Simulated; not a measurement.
## LuAu, a database entry at a rescaled volume

```
Au Lu
1.0
     3.54397    0.00000    0.00000
     0.00000    3.54397    0.00000
     0.00000    0.00000    3.54397
Au Lu
1 1
Cartesian
  0.0000 0.0000 0.0000
  1.7720 1.7720 1.7720
```

Single point with PBE, no spin polarisation. Cutoff 420 eV, PAW datasets, 10×10×10 Γ-centred k mesh, fermi-dirac filling (width 0.1 eV).

Question: What does the stress say?

Answer: The pressure is -0.6 GPa (compression positive), so with the atoms held at these fractions the cell would first shrink.

Question: What do density and ELF say about some of the short contacts?

Answer: Au–Lu at 3.07 Å: least valence density 0.19 e/Å³ and ELF 0.15 there. Au–Au at 3.54 Å: least valence density 0.15 e/Å³ and ELF 0.24 there. Lu–Lu at 3.54 Å: least valence density 0.08 e/Å³ and ELF 0.12 there. Both are smooth PAW fields, read partly inside the augmentation spheres.

Question: What happens at the Fermi level?

Answer: It is a metal, with about 0.99 states/eV a cell as the mean within 0.25 eV of the Fermi level.

Question: What is the formation energy?

Answer: -0.86 eV an atom against the elements' usual phases (free molecules for gases, crystals otherwise, with no correction for O₂ or N₂), so it is bound against them; other compounds may still compete. Relaxing would lower it.

Question: Give the Bader charges.

Answer: Bader charges in e: Lu +1.59, Au -1.59. In the mean Lu gives up most and Au takes most.

Origin: a database entry at a rescaled volume.

The run behind this (2 atoms in its input) took 12 s of wall time on one thread (processor not recorded). The program was a development build.
